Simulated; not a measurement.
Fe: the change of pressure with volume per atom

All results are calculated. Periodic Kohn-Sham DFT of a crystal at fixed atoms; pressure and stress are positive in compression; the energy is the free energy less that of spherical unpolarised free atoms; site moments are those in the method's own spheres, positive along +z.

Cell of the first row (space group P6_3/mmc, No. 194):
```
CELL_PARAMETERS angstrom
2.38450 0.00000 0.00000
-1.19220 2.06500 0.00000
0.00000 0.00000 3.76350
ATOMIC_POSITIONS crystal
Fe 0.33333 0.66667 0.25000
Fe 0.66667 0.33333 0.75000
```

Settings of every row: method frozen-core PAW; functional PBE; relativity scalar; k mesh 17x17x10; filling fermi-dirac; smearing width 0.08 eV; wave cutoff 420 eV; paw set soft_2.

Atom start moment: 0 on all atoms.

Limits: the cell comes from a prototype or a list of computed structures and needn't be the stable phase.

| row | volume per atom (Å³) | pressure (GPa) |
| --- | --- | --- |
| 1 | 9.266 | 34.943 |
| 2 | 9.271 | 34.709 |
| 3 | 9.463 | 26.063 |
| 4 | 9.66 | 18.094 |
| 5 | 9.759 | 14.422 |
| 6 | 9.857 | 10.943 |
| 7 | 9.956 | 7.646 |
| 8 | 10.054 | 4.524 |
| 9 | 10.251 | ? |
| 10 | 10.448 | -6.406 |

Question: what pressure should row 9 give?

Worked fit of pressure. Take u = (V_r/V)^(2/3) − 1 with V_r = 9.759 Å³ an atom, which is twice the finite (Eulerian) strain; such expansions in the strain, on which the Birch-Murnaghan equation of state is built, carry the rest volume and the bulk modulus. The shown rows have u = 0.03516, 0.03479, 0.02075, 0.00682, 0, -0.00664, -0.01324, -0.01966, -0.04446. Least squares give pressure = 14.4101 + 530.746 × u + 1466.73 × u² + 1357 × u³ GPa; a parabola predicts inner rows, each left out in turn, worse (root mean square 0.023 against 0.011 GPa). The rows lie off it by 0.000, 0.002, -0.004, -0.004, 0.012, -0.007, 0.009, -0.008, 0.001 (root mean square 0.0065 GPa). The pressure vanishes at u = -0.0295, or V = 10.21 Å³ an atom, and there the bulk modulus at fixed shape and fractions is B = −V dP/dV = (2/3)(1 + u) dP/du = 290 GPa. Letting shape and atoms relax would as a rule lower it, by much in layered, chain or molecular crystals. The withheld row has u = -0.03226, so the fit gives 14.4101 + 530.746 × (-0.03226) + 1466.73 × (-0.03226)² + 1357 × (-0.03226)³ = -1.231 GPa.

The calculation gave -1.237 GPa. The fit lies 0.006 GPa (0.015 % of the column's range) above it; its largest miss of a shown row is 0.012 GPa.

Cost: 10 timed runs behind this (inputs of 2 atoms) took 6.8 to 23 s of wall time each (median 7 s), on one thread of Arm Neoverse V1. Launch command: `dft run input.yaml --threads 1 --pin off --max-ram 3072MiB --backend cpu --events-out ev --progress --plain --runs-dir out`. The hosts were shared with other jobs. The program was a development build.
